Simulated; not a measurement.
## BaO: the effect of functional

The system is BaO.

```
Ba O
1.0
     0.00000    2.69386    2.69386
     2.69386    0.00000    2.69386
     2.69386    2.69386    0.00000
Ba O
1 1
Direct
  0.00000 0.00000 0.00000
  0.50000 0.50000 0.50000
```

The cell isn't the ideal one: volume scaled by 0.94.

Alike in all runs:

| Quantity | Value |
| --- | --- |
| Program | unnamed code |
| Task | single point |
| Potentials or basis | all-electron LAPW, scalar-relativistic |
| Basis error allowed | 0.001 eV/atom |
| k mesh | 8 × 8 × 8 |
| Occupations | fermi-dirac, width 0.05 eV |
| Spin | no spin polarisation |

| functional | cutoff | gap on the mesh (eV) | pressure (GPa) |
| --- | --- | --- | --- |
| LDA | 207 eV (chosen from the basis error) | 1.57 | 2.4 |
| PBEsol | 207 eV (chosen from the basis error) | 1.60 | 5.0 |
| r2SCAN | 208 eV (chosen from the basis error) | ? | ? |

Problem. What does the run with functional r2SCAN give?

Solution. gap on the mesh 2.05 eV; pressure 7.9 GPa.

Caveats: spin-orbit coupling is left out, which moves the levels of the heavy elements.

A k mesh can miss the band edges.

Runs at the PBE level aren't shown here.

Wall time of the runs with 2 atoms in the input: LDA single point, 3 s; PBEsol single point, 3.3 s; r2SCAN single point, 4.5 s. They ran on one thread of Intel Xeon 6975P-C (Granite Rapids). Each time covers all that its run computed. The hosts were shared with other jobs. The program was a development build.
